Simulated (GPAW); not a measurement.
The system is MoSeS.

```
Mo Se S
1.0
     3.25251    0.00000    0.00000
    -1.62626    2.81676    0.00000
     0.00000    0.00000   13.61727
Mo Se S
2 2 2
Direct
  0.00000 0.00000 0.74085
  0.00000 0.00000 0.25915
  0.33333 0.66667 0.13511
  0.66667 0.33333 0.86489
  0.66667 0.33333 0.62941
  0.33333 0.66667 0.37059
```

The cell comes from a database or a generator and needn't be the stable form of this composition.

Base run:

```yaml
Program: GPAW 26.7.0
Functional: TB-mBJ
Potentials_or_basis: GPAW PAW data sets for LDA (gpaw-data 1.2.1)
Cutoff: 600 eV
Basis: pw
k_mesh: 6 × 6 × 2
Occupations: fermi-dirac, width 0.05 eV
Spin: no spin polarisation
```

Its results: band gap on the k mesh 1.15 eV, indirect (least direct gap 1.54 eV).

Task: The run is repeated on the same cell with these changes: functional from TB-mBJ to r2SCAN; potentials or basis from GPAW PAW data sets for LDA (gpaw-data 1.2.1) to GPAW PAW data sets (gpaw-data 1.2.1). What comes out?

Result: Band gap on the k mesh 1.09 eV, indirect (least direct gap 1.62 eV).

Caveats: a model potential gives levels but no total energy (some runs).

Wall time of the runs with 6 atoms in the input: TB-mBJ single point, 6.3 min; r2SCAN band structure, 7.7 min. They ran on one thread of Arm Neoverse V2. The times give a sense of scale, and aren't a controlled comparison. The hosts were shared with other jobs, which can slow a run.
